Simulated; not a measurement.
## Epitaxial strain in TiS: moduli and critical thickness

All numbers below come from DFT PBEsol, scalar-relativistic, plane waves, PAW. (420 eV cutoff, 15×15×14 k-mesh, Gaussian smearing of 0.10 eV, no spin polarisation)

The relaxed crystal:

```
CELL_PARAMETERS angstrom
3.22051 0.00000 0.00000
-1.61025 2.78904 0.00000
0.00000 0.00000 3.18547
ATOMIC_POSITIONS crystal
Ti 0.66667 0.33333 0.00000
S 0.00000 0.00000 0.50000
```

The a-b plane is strained alike in both directions, as on a substrate, while c and the atoms relax within the symmetry that the strain leaves. Stress is positive in compression; energies are free energies at the smearing used, per atom. In a metal the modulus and the response of c depend on the k mesh and the smearing, and in simple metals such as Al they can be off by tens of per cent.

```tsv
strain (%)	c (Å)	σ in plane (GPa)	ΔE (meV/atom)
-6.0	3.3061	20.64	101.35
-4.0	3.2634	12.82	43.17
-2.0	3.2237	5.95	10.35
+0.0	3.1855	0.00	0.00
+2.0	3.1516	-5.32	9.73
+4.0	3.1215	-10.03	37.72
+6.0	3.0949	-14.10	82.09
```

Q: Get the biaxial modulus twice, from the stresses and from the energies of the innermost pair.

A: From stress: M = −Δσ/Δε = (5.95 − (-5.32)) / 0.040 = 282 GPa. Two in-plane directions each store σε/2, so the energy density is Mε²: M = (mean ΔE)/(V ε²) = 10.04 meV / (14.306 Å³ × 0.020²) × 0.16022 GPa Å³/meV = 281 GPa. The two agree.

Q: How well does Mε², with M from the stresses, predict the outermost points?

A: 90.6 meV predicted against 101.4 computed at -6.0 %; 90.6 meV predicted against 82.1 computed at +6.0 %. Compression costs more than stretching, the usual sign of bonds that stiffen as they shorten.

Q: How does c respond, and up to what thickness can a film with 1 % or 2 % misfit stay coherent on a thick substrate?

A: c answers with ε_c = −0.57 ε. In an isotropic solid that ratio is 2ν/(1 − ν), so ν = r/(2 + r) = 0.22. A film of thickness h stores Mε²h per area, 28.2 mJ/m² per nm at 1 %. The Matthews–Blakeslee balance for pure edge misfit dislocations, h = b/(8πf(1 + ν)) × (ln(h/b) + 1), with b taken as the in-plane vector a = 3.22 Å, solved by iteration, gives 3.6 nm at f = 1 % and 1.2 nm at 2 %. This is an isotropic estimate in which the moduli cancel; the real Burgers vector, glide system, anisotropy and slow kinetics can shift it by a factor of a few, mostly upward.

Wall times with 2 atoms in the input, where recorded: PBEsol single point, 4.8 s; PBEsol cell relaxation (6 runs), 15 to 25 s each. They ran on one thread (processor not recorded). This isn't a like-for-like benchmark. The program was a development build.
